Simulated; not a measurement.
Steps from a short run of molecular dynamics on a 1×1×1 supercell (6 atoms) of SiO2 (I-42d), relaxed with r2SCAN; forces from PBEsol in a plane-wave code, 4×4×4 mesh, Fermi-Dirac smearing of 0.052 eV, a Nosé-Hoover thermostat at fixed volume, set at 600 K. Spin polarisation is off, nuclei are classical, and the run is far too short for thermal averages.

Cell vectors in Å:
```
-2.4720  2.4720  3.6578
 2.4720 -2.4720  3.6578
 2.4720  2.4720 -3.6578
```

Q: At 6 fs the positions in Å are
```
Si  -0.008   0.001   0.012
Si   0.018   2.482   1.820
O    1.214   2.964   2.687
O    0.456   1.213   0.951
O   -1.218   2.031   2.738
O   -0.470   3.660   0.934
```
What are the forces, and how far does the free energy (smearing included) lie above that of step 0, with the atoms on their sites?

A: 40.6 meV an atom; forces in eV/Å:
```
Si  -0.347  -0.597  -0.834
Si  -1.129  -1.678   0.355
O    2.971   0.270   2.373
O    0.255  -0.467  -0.397
O   -1.092  -0.305   0.845
O   -0.658   2.778  -2.342
```

Q: At 30 fs the positions in Å are
```
Si  -0.015  -0.006  -0.013
Si   0.009   2.473   1.838
O    1.306   3.024   2.640
O    0.409   1.122   1.072
O   -1.192   2.129   2.788
O   -0.512   3.622   0.822
```
What are the forces, and how far does the free energy (smearing included) lie above that of step 0, with the atoms on their sites?

A: 18.3 meV an atom; forces in eV/Å:
```
Si  -0.537   0.037   0.827
Si   0.767   0.543  -0.849
O    0.031  -0.166   0.392
O    0.124  -0.207  -0.465
O   -0.524  -0.704   0.738
O    0.139   0.496  -0.642
```

Q: At 42 fs the positions in Å are
```
Si  -0.015   0.007   0.001
Si   0.020   2.505   1.824
O    1.289   3.059   2.610
O    0.415   1.091   1.112
O   -1.167   2.104   2.846
O   -0.546   3.563   0.754
```
What are the forces, and how far does the free energy (smearing included) lie above that of step 0, with the atoms on their sites?

A: 26.8 meV an atom; forces in eV/Å:
```
Si  -0.992  -0.431  -0.030
Si  -0.755  -1.069  -0.259
O    1.580  -0.123   1.432
O   -0.171   0.394  -0.161
O    0.155  -0.095  -0.225
O    0.183   1.323  -0.757
```

The PBEsol dynamics run behind this (6 atoms in its input) took 31 s on 4 threads of Arm Neoverse V1, with a peak memory of 0.4 GiB. Launch command: `dft run input.yaml --threads 4 --pin off --max-ram 5529MiB --backend cpu --events-out ev --progress --plain --runs-dir out`. The host was shared, so the time is rough. The program was a development build.
